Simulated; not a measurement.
# Zr₃O: a line through a two-coordinate scan

One line of a two-coordinate grid on Zr3O (P6_322, No. 182; 8 atoms in the cell): shift of Zr1 along [1 0 0] is varied, at c/a of the conventional cell at fixed volume = 0.803.

The COD entry's cell or inner coordinates are ideal or old and differ from later refinements, so a difference from it is no clean test against experiment.

Computed with an electronic-structure code (DFT PBE, scalar-relativistic, plane waves, PAW, unless a step's input says otherwise).

15 further runs of the same task are left out: 15 set aside as unsound or not needed.

### 1 The structure to begin with

The structure is hexagonal, space group P6_322 (No. 182). The conventional cell has a = 5.652 Å, b = 5.652 Å, c = 5.216 Å, α = 90.00°, β = 90.00°, γ = 120.00°. Zr (site symmetry 2) has 2 O at 2.28 Å as nearest neighbours. Around O (site symmetry 32) lie 6 Zr at 2.28 Å.

Coordinates:

```cif
data_structure
_symmetry_space_group_name_H-M 'P 1'
_symmetry_Int_Tables_number 1
_cell_length_a 5.6517
_cell_length_b 5.6517
_cell_length_c 5.2160
_cell_angle_alpha 90.000
_cell_angle_beta 90.000
_cell_angle_gamma 120.000
_cell_volume 144.29
loop_
_atom_site_label
_atom_site_type_symbol
_atom_site_fract_x
_atom_site_fract_y
_atom_site_fract_z
_atom_site_occupancy
Zr1 Zr 0.33945 0.00000 0.00000 1
Zr2 Zr 0.33945 0.33945 0.50000 1
Zr3 Zr 0.00000 0.33945 0.00000 1
Zr4 Zr 0.66055 0.00000 0.50000 1
Zr5 Zr 0.66055 0.66055 0.00000 1
Zr6 Zr 0.00000 0.66055 0.50000 1
O1 O 0.33333 0.66667 0.25000 1
O2 O 0.66667 0.33333 0.75000 1
```

This cell was relaxed beforehand with the same method: volume 18.04 Å³/atom, gap on the mesh none (metal).

### 2 Plan of the line

Atoms count from 1 in the order of the input.

The energy is mapped over a free internal coordinate and the cell.

The axes are (1) shift of Zr1 along [1 0 0], its symmetry partners moved as symmetry demands (measured in the relaxed cell): 7 values from −0.15 Å; (2) c/a of the conventional cell at fixed volume: 7 values from 0.803 to 1.043.

Nothing else is relaxed (all other coordinates fixed). Energies count from the relaxed crystal. Points are written as (first, second).

### 3 The run at (−0.15 Å, 0.803)

File input.yaml:

```yaml
crystal:
  lattice:
    - [5.9203372427, 0.0, 0.0]
    - [-2.9601686214, 5.1271624512, 0.0]
    - [0.0, 0.0, 4.7534387722]
  atoms:
    - { symbol: Zr, position: [0.3129069971, 0.0, 0.0] }
    - { symbol: Zr, position: [0.3129069971, 0.3129069971, 0.5] }
    - { symbol: Zr, position: [0.0, 0.3129069971, 0.0] }
    - { symbol: Zr, position: [0.6870930029, 0.0, 0.5] }
    - { symbol: Zr, position: [0.6870930029, 0.6870930029, 0.0] }
    - { symbol: Zr, position: [0.0, 0.6870930029, 0.5] }
    - { symbol: O, position: [0.3333333333, 0.6666666667, 0.25] }
    - { symbol: O, position: [0.6666666667, 0.3333333333, 0.75] }
basis:
  ecutwfc: 520.0
kpoints:
  mp_grid: { grid: [9, 9, 8] }
hamiltonian:
  xc: pbe
  pseudopotentials: { kind: paw, paw: { folder: soft_1 } }
scf:
  occupations: { method: gaussian, width: 0.15 }
output:
  forces: true
  stress: true
  eigenvalues: true
```

On the command line:

```bash
$ dft run input.yaml --threads 4 --pin off --max-ram 8192MiB --backend cpu --events-out ev --progress --plain --runs-dir out
```

Standard output (excerpt; [...] marks lines left out):

```text
Warning: RAYON_NUM_THREADS=4 ignored (pool sized by the plan → 4); use --threads N
[...]
Pseudopotentials: kind: paw
Pseudopotential: Zr, paw, valence charge 12, recommended cutoff 420 eV (normal), <dir>
Pseudopotential: O, paw, valence charge 6, recommended cutoff 420 eV (normal), <dir>
Functional definition: PBE
[...]
Crystal: 8 atoms, lattice volume = 144.288 Å³
Basis set: ecut = 520 eV, 3809 PW (Γ), exchange–correlation on 90×90×72 points (8 copies of the dense FFT grid, shifted against one another)
Bands: 51, of which v1, the nominal top of the filled ones, is band 42 counted from 1 (41 counted from 0)
Symmetry: 12 space group operations
Space group: P6322 (ITA 182), of the structure as read, at distance tolerance 5.2e-5 Å
k-points: 60 of 648 (time reversal used)
[...]
SCF iter   1: F=—  HF=-26254.988241 eV  |F-HF|=—  |Δ(HF+E_count)|=         —  Δρ=1.93e-1  dr2=8.72e1  ethr=3.10e-3  ⟨swp⟩=7.1  Hψ=12680  notcnv=0
[...]
SCF iter   9: F=-26242.239779 eV  HF=-26242.239779 eV  |F-HF|=1.49e-9  |Δ(HF+E_count)|=   4.81e-8  Δρ=2.04e-6  dr2=6.63e-9  ethr=1.19e-10  ⟨swp⟩=14.2  Hψ=14185  notcnv=0
[...]
SCF converged after 9 iterations
Free energy (F): -26242.239779 eV
[...]
E sigma→0 (E₀):  -26242.217573 eV
Entropy (-TS):   -0.044413 eV (-5.552 meV/atom)
Fermi energy:    14.588534 eV
[...]
--- Forces (eV/Å), atoms counted from 1 ---
  atom   1  Zr     2.17017556     0.00000000     0.00000000
  atom   2  Zr     1.08508778     1.87942717     0.00000000
  atom   3  Zr    -1.08508778     1.87942717    -0.00000000
  atom   4  Zr    -2.17017556    -0.00000000     0.00000000
  atom   5  Zr    -1.08508778    -1.87942717     0.00000000
  atom   6  Zr     1.08508778    -1.87942717    -0.00000000
  atom   7  O      0.00000000     0.00000000     0.00000000
  atom   8  O     -0.00000000    -0.00000000     0.00000000
[...]
--- Stress (GPa, compression-positive) ---
       -7.430396       0.000000       0.000000
       -0.000000      -7.430396       0.000000
        0.000000       0.000000      14.524335
  P = ⅓ Tr σ = -0.1122 GPa (-1.122 kbar)
--- Band table (eV; the first three rows and the last of 60) ---
[...]
```

Run time: 15 s. Hardware: 4 threads of Arm Neoverse V1, shared host; peak memory 0.75 GiB.

On the map this point reads 250 meV/atom.

### 4 Point (−0.10 Å, 0.803)

File input.yaml:

```yaml
crystal:
  lattice:
    - [5.9203372427, 0.0, 0.0]
    - [-2.9601686214, 5.1271624512, 0.0]
    - [0.0, 0.0, 4.7534387722]
  atoms:
    - { symbol: Zr, position: [0.3217538808, 0.0, 0.0] }
    - { symbol: Zr, position: [0.3217538808, 0.3217538808, 0.5] }
    - { symbol: Zr, position: [0.0, 0.3217538808, 0.0] }
    - { symbol: Zr, position: [0.6782461192, 0.0, 0.5] }
    - { symbol: Zr, position: [0.6782461192, 0.6782461192, 0.0] }
    - { symbol: Zr, position: [0.0, 0.6782461192, 0.5] }
    - { symbol: O, position: [0.3333333333, 0.6666666667, 0.25] }
    - { symbol: O, position: [0.6666666667, 0.3333333333, 0.75] }
basis:
  ecutwfc: 520.0
kpoints:
  mp_grid: { grid: [9, 9, 8] }
hamiltonian:
  xc: pbe
  pseudopotentials: { kind: paw, paw: { folder: soft_1 } }
scf:
  occupations: { method: gaussian, width: 0.15 }
output:
  forces: true
  stress: true
  eigenvalues: true
```

On the command line:

```bash
$ dft run input.yaml --threads 4 --pin off --max-ram 8192MiB --backend cpu --events-out ev --progress --plain --runs-dir out
```

Standard output (excerpt; [...] marks lines left out):

```text
[...]
SCF converged after 9 iterations
Free energy (F): -26242.819891 eV
[...]
E sigma→0 (E₀):  -26242.798836 eV
Entropy (-TS):   -0.042111 eV (-5.264 meV/atom)
Fermi energy:    14.624096 eV
[...]
--- Forces (eV/Å), atoms counted from 1 ---
  atom   1  Zr     1.52009811     0.00000000     0.00000000
  atom   2  Zr     0.76004906     1.31644358     0.00000000
  atom   3  Zr    -0.76004906     1.31644358    -0.00000000
  atom   4  Zr    -1.52009811    -0.00000000     0.00000000
  atom   5  Zr    -0.76004906    -1.31644358     0.00000000
  atom   6  Zr     0.76004906    -1.31644358     0.00000000
  atom   7  O      0.00000000     0.00000000     0.00000000
  atom   8  O     -0.00000000    -0.00000000     0.00000000
[...]
--- Stress (GPa, compression-positive) ---
       -7.850703      -0.000000      -0.000000
       -0.000000      -7.850703       0.000000
        0.000000       0.000000      14.223995
  P = ⅓ Tr σ = -0.4925 GPa (-4.925 kbar)
--- Band table (eV; the first three rows and the last of 60) ---
[...]
```

Run time: 16 s. Hardware: 4 threads of Arm Neoverse V1, shared host; peak memory 0.75 GiB.

That is 178 meV/atom from the zero.

### 5 Point (−0.05 Å, 0.803)

File input.yaml:

```yaml
crystal:
  lattice:
    - [5.9203372427, 0.0, 0.0]
    - [-2.9601686214, 5.1271624512, 0.0]
    - [0.0, 0.0, 4.7534387722]
  atoms:
    - { symbol: Zr, position: [0.3306007646, 0.0, 0.0] }
    - { symbol: Zr, position: [0.3306007646, 0.3306007646, 0.5] }
    - { symbol: Zr, position: [0.0, 0.3306007646, 0.0] }
    - { symbol: Zr, position: [0.6693992354, 0.0, 0.5] }
    - { symbol: Zr, position: [0.6693992354, 0.6693992354, 0.0] }
    - { symbol: Zr, position: [0.0, 0.6693992354, 0.5] }
    - { symbol: O, position: [0.3333333333, 0.6666666667, 0.25] }
    - { symbol: O, position: [0.6666666667, 0.3333333333, 0.75] }
basis:
  ecutwfc: 520.0
kpoints:
  mp_grid: { grid: [9, 9, 8] }
hamiltonian:
  xc: pbe
  pseudopotentials: { kind: paw, paw: { folder: soft_1 } }
scf:
  occupations: { method: gaussian, width: 0.15 }
output:
  forces: true
  stress: true
  eigenvalues: true
```

On the command line:

```bash
$ dft run input.yaml --threads 4 --pin off --max-ram 8192MiB --backend cpu --events-out ev --progress --plain --runs-dir out
```

Standard output (excerpt; [...] marks lines left out):

```text
Warning: RAYON_NUM_THREADS=4 ignored (pool sized by the plan → 4); use --threads N
[...]
Pseudopotentials: kind: paw
Pseudopotential: Zr, paw, valence charge 12, recommended cutoff 420 eV (normal), <dir>
Pseudopotential: O, paw, valence charge 6, recommended cutoff 420 eV (normal), <dir>
Functional definition: PBE
[...]
Crystal: 8 atoms, lattice volume = 144.288 Å³
Basis set: ecut = 520 eV, 3809 PW (Γ), exchange–correlation on 90×90×72 points (8 copies of the dense FFT grid, shifted against one another)
Bands: 51, of which v1, the nominal top of the filled ones, is band 42 counted from 1 (41 counted from 0)
Symmetry: 12 space group operations
Space group: P6322 (ITA 182), of the structure as read, at distance tolerance 5.2e-5 Å
k-points: 60 of 648 (time reversal used)
[...]
SCF iter   1: F=—  HF=-26252.874906 eV  |F-HF|=—  |Δ(HF+E_count)|=         —  Δρ=1.67e-1  dr2=5.79e1  ethr=3.10e-3  ⟨swp⟩=7.2  Hψ=12646  notcnv=0
[...]
SCF converged after 9 iterations
Free energy (F): -26243.193514 eV
[...]
E sigma→0 (E₀):  -26243.171671 eV
Entropy (-TS):   -0.043688 eV (-5.461 meV/atom)
Fermi energy:    14.645189 eV
[...]
--- Forces (eV/Å), atoms counted from 1 ---
  atom   1  Zr     0.85499728     0.00000000    -0.00000000
  atom   2  Zr     0.42749864     0.74044937     0.00000000
  atom   3  Zr    -0.42749864     0.74044937    -0.00000000
  atom   4  Zr    -0.85499728    -0.00000000    -0.00000000
  atom   5  Zr    -0.42749864    -0.74044937     0.00000000
  atom   6  Zr     0.42749864    -0.74044937     0.00000000
  atom   7  O      0.00000000     0.00000000     0.00000000
  atom   8  O     -0.00000000    -0.00000000    -0.00000000
[...]
--- Stress (GPa, compression-positive) ---
       -7.459949      -0.000000       0.000000
       -0.000000      -7.459949      -0.000000
        0.000000      -0.000000      14.275573
  P = ⅓ Tr σ = -0.2148 GPa (-2.148 kbar)
--- Band table (eV; the first three rows and the last of 60) ---
[...]
```

Run time: 15 s. Hardware: 4 threads of Arm Neoverse V1, shared host; peak memory 0.75 GiB.

Energy on the map's scale: 131 meV/atom.

### 6 Point (0.00 Å, 0.803)

File input.yaml:

```yaml
crystal:
  lattice:
    - [5.9203372427, 0.0, 0.0]
    - [-2.9601686214, 5.1271624512, 0.0]
    - [0.0, 0.0, 4.7534387722]
  atoms:
    - { symbol: Zr, position: [0.3394476483, 0.0, 0.0] }
    - { symbol: Zr, position: [0.3394476483, 0.3394476483, 0.5] }
    - { symbol: Zr, position: [0.0, 0.3394476483, 0.0] }
    - { symbol: Zr, position: [0.6605523517, 0.0, 0.5] }
    - { symbol: Zr, position: [0.6605523517, 0.6605523517, 0.0] }
    - { symbol: Zr, position: [0.0, 0.6605523517, 0.5] }
    - { symbol: O, position: [0.3333333333, 0.6666666667, 0.25] }
    - { symbol: O, position: [0.6666666667, 0.3333333333, 0.75] }
basis:
  ecutwfc: 520.0
kpoints:
  mp_grid: { grid: [9, 9, 8] }
hamiltonian:
  xc: pbe
  pseudopotentials: { kind: paw, paw: { folder: soft_1 } }
scf:
  occupations: { method: gaussian, width: 0.15 }
output:
  forces: true
  stress: true
  eigenvalues: true
```

On the command line:

```bash
$ dft run input.yaml --threads 4 --pin off --max-ram 8192MiB --backend cpu --events-out ev --progress --plain --runs-dir out
```

Standard output (excerpt; [...] marks lines left out):

```text
Warning: RAYON_NUM_THREADS=4 ignored (pool sized by the plan → 4); use --threads N
[...]
Pseudopotentials: kind: paw
Pseudopotential: Zr, paw, valence charge 12, recommended cutoff 420 eV (normal), <dir>
Pseudopotential: O, paw, valence charge 6, recommended cutoff 420 eV (normal), <dir>
Functional definition: PBE
[...]
Crystal: 8 atoms, lattice volume = 144.288 Å³
Basis set: ecut = 520 eV, 3809 PW (Γ), exchange–correlation on 90×90×72 points (8 copies of the dense FFT grid, shifted against one another)
Bands: 51, of which v1, the nominal top of the filled ones, is band 42 counted from 1 (41 counted from 0)
Symmetry: 12 space group operations
Space group: P6322 (ITA 182), of the structure as read, at distance tolerance 5.2e-5 Å
k-points: 60 of 648 (time reversal used)
[...]
SCF iter   1: F=—  HF=-26252.004242 eV  |F-HF|=—  |Δ(HF+E_count)|=         —  Δρ=1.57e-1  dr2=4.92e1  ethr=3.10e-3  ⟨swp⟩=7.1  Hψ=12824  notcnv=0
[...]
SCF converged after 9 iterations
Free energy (F): -26243.356048 eV
[...]
E sigma→0 (E₀):  -26243.330868 eV
Entropy (-TS):   -0.050358 eV (-6.295 meV/atom)
Fermi energy:    14.649455 eV
[...]
--- Forces (eV/Å), atoms counted from 1 ---
  atom   1  Zr     0.17923727     0.00000000    -0.00000000
  atom   2  Zr     0.08961864     0.15522403     0.00000000
  atom   3  Zr    -0.08961864     0.15522403     0.00000000
  atom   4  Zr    -0.17923727    -0.00000000     0.00000000
  atom   5  Zr    -0.08961864    -0.15522403    -0.00000000
  atom   6  Zr     0.08961864    -0.15522403     0.00000000
  atom   7  O      0.00000000     0.00000000     0.00000000
  atom   8  O     -0.00000000    -0.00000000     0.00000000
[...]
--- Stress (GPa, compression-positive) ---
       -6.364350       0.000000       0.000000
       -0.000000      -6.364350      -0.000000
        0.000000       0.000000      14.795303
  P = ⅓ Tr σ = 0.6889 GPa (6.889 kbar)
--- Band table (eV; the first three rows and the last of 60) ---
[...]
```

Wall time 15 s (4 threads of Arm Neoverse V1, shared host); peak memory 0.75 GiB.

On the map this point reads 111 meV/atom.

### 7 The run at (0.10 Å, 0.803)

File input.yaml:

```yaml
crystal:
  lattice:
    - [5.9203372427, 0.0, 0.0]
    - [-2.9601686214, 5.1271624512, 0.0]
    - [0.0, 0.0, 4.7534387722]
  atoms:
    - { symbol: Zr, position: [0.3571414158, 0.0, 0.0] }
    - { symbol: Zr, position: [0.3571414158, 0.3571414158, 0.5] }
    - { symbol: Zr, position: [0.0, 0.3571414158, 0.0] }
    - { symbol: Zr, position: [0.6428585842, 0.0, 0.5] }
    - { symbol: Zr, position: [0.6428585842, 0.6428585842, 0.0] }
    - { symbol: Zr, position: [0.0, 0.6428585842, 0.5] }
    - { symbol: O, position: [0.3333333333, 0.6666666667, 0.25] }
    - { symbol: O, position: [0.6666666667, 0.3333333333, 0.75] }
basis:
  ecutwfc: 520.0
kpoints:
  mp_grid: { grid: [9, 9, 8] }
hamiltonian:
  xc: pbe
  pseudopotentials: { kind: paw, paw: { folder: soft_1 } }
scf:
  occupations: { method: gaussian, width: 0.15 }
output:
  forces: true
  stress: true
  eigenvalues: true
```

On the command line:

```bash
$ dft run input.yaml --threads 4 --pin off --max-ram 8192MiB --backend cpu --events-out ev --progress --plain --runs-dir out
```

Standard output (excerpt; [...] marks lines left out):

```text
[...]
SCF converged after 9 iterations
Free energy (F): -26243.063792 eV
[...]
E sigma→0 (E₀):  -26243.026783 eV
Entropy (-TS):   -0.074018 eV (-9.252 meV/atom)
Fermi energy:    14.633276 eV
[...]
--- Forces (eV/Å), atoms counted from 1 ---
  atom   1  Zr    -1.06221163    -0.00000000     0.00000000
  atom   2  Zr    -0.53110582    -0.91990226     0.00000000
  atom   3  Zr     0.53110582    -0.91990226    -0.00000000
  atom   4  Zr     1.06221163     0.00000000    -0.00000000
  atom   5  Zr     0.53110582     0.91990226     0.00000000
  atom   6  Zr    -0.53110582     0.91990226     0.00000000
  atom   7  O      0.00000000     0.00000000     0.00000000
  atom   8  O     -0.00000000    -0.00000000    -0.00000000
[...]
--- Stress (GPa, compression-positive) ---
       -2.718360      -0.000000      -0.000000
        0.000000      -2.718360      -0.000000
        0.000000       0.000000      17.866060
  P = ⅓ Tr σ = 4.1431 GPa (41.431 kbar)
--- Band table (eV; the first three rows and the last of 60) ---
[...]
```

Run time: 15 s. Hardware: 4 threads of Arm Neoverse V1, shared host; peak memory 0.75 GiB.

Energy on the map's scale: 147 meV/atom.

### 8 Point (0.15 Å, 0.803)

File input.yaml:

```yaml
crystal:
  lattice:
    - [5.9203372427, 0.0, 0.0]
    - [-2.9601686214, 5.1271624512, 0.0]
    - [0.0, 0.0, 4.7534387722]
  atoms:
    - { symbol: Zr, position: [0.3659882995, 0.0, 0.0] }
    - { symbol: Zr, position: [0.3659882995, 0.3659882995, 0.5] }
    - { symbol: Zr, position: [0.0, 0.3659882995, 0.0] }
    - { symbol: Zr, position: [0.6340117005, 0.0, 0.5] }
    - { symbol: Zr, position: [0.6340117005, 0.6340117005, 0.0] }
    - { symbol: Zr, position: [0.0, 0.6340117005, 0.5] }
    - { symbol: O, position: [0.3333333333, 0.6666666667, 0.25] }
    - { symbol: O, position: [0.6666666667, 0.3333333333, 0.75] }
basis:
  ecutwfc: 520.0
kpoints:
  mp_grid: { grid: [9, 9, 8] }
hamiltonian:
  xc: pbe
  pseudopotentials: { kind: paw, paw: { folder: soft_1 } }
scf:
  occupations: { method: gaussian, width: 0.15 }
output:
  forces: true
  stress: true
  eigenvalues: true
```

On the command line:

```bash
$ dft run input.yaml --threads 4 --pin off --max-ram 8192MiB --backend cpu --events-out ev --progress --plain --runs-dir out
```

Standard output (excerpt; [...] marks lines left out):

```text
[...]
SCF converged after 9 iterations
Free energy (F): -26242.649676 eV
[...]
E sigma→0 (E₀):  -26242.609727 eV
Entropy (-TS):   -0.079897 eV (-9.987 meV/atom)
Fermi energy:    14.641882 eV
[...]
--- Forces (eV/Å), atoms counted from 1 ---
  atom   1  Zr    -1.55674657    -0.00000000     0.00000000
  atom   2  Zr    -0.77837329    -1.34818208     0.00000000
  atom   3  Zr     0.77837329    -1.34818208    -0.00000000
  atom   4  Zr     1.55674657     0.00000000    -0.00000000
  atom   5  Zr     0.77837329     1.34818208     0.00000000
  atom   6  Zr    -0.77837329     1.34818208     0.00000000
  atom   7  O      0.00000000     0.00000000    -0.00000000
  atom   8  O     -0.00000000    -0.00000000     0.00000000
[...]
--- Stress (GPa, compression-positive) ---
       -0.458567       0.000000      -0.000000
       -0.000000      -0.458567       0.000000
       -0.000000      -0.000000      20.455513
  P = ⅓ Tr σ = 6.5128 GPa (65.128 kbar)
--- Band table (eV; the first three rows and the last of 60) ---
[...]
```

It took 15 s on 4 threads of Arm Neoverse V1, shared host; peak memory 0.75 GiB.

That is 199 meV/atom from the zero.

### 9 The line in numbers

| shift of Zr1 along [1 0 0], its symmetry partners moved as symmetry demands (measured in the relaxed cell) (Å) | step | energy (meV/atom) | slope (meV/atom per Å) | pressure (GPa) | largest force on an atom (eV/Å) |
| --- | --- | --- | --- | --- | --- |
| −0.15 | 3 | 250 | −1705 | −0.1 | 2.17 |
| −0.10 | 4 | 178 | −1194 | −0.5 | 1.52 |
| −0.05 | 5 | 131 | −672 | −0.2 | 0.85 |
| 0.00 | 6 | 111 | −141 | 0.7 | 0.18 |
| 0.05 | – | 117 | 375 | 2.2 | 0.48 |
| 0.10 | 7 | 147 | 835 | 4.1 | 1.06 |
| 0.15 | 8 | 199 | 1223 | 6.5 | 1.56 |

Energies count from the relaxed crystal. Rows without a step come from runs not printed here or follow by symmetry. Slopes come from the forces (and the stress, where the cell changes), not from differences of energies.

Along the line the energy is lowest at 0.00 Å, 111 meV/atom from the zero. A fit to energies and slopes at the lowest point and its two neighbours puts the minimum at 0.013 Å, with a curvature of about 10000 meV/atom per Å². The highest point computed, at −0.15 Å, lies 140 meV/atom above the lowest. This is one cut through a surface in two coordinates; the map's lowest point lies off it.
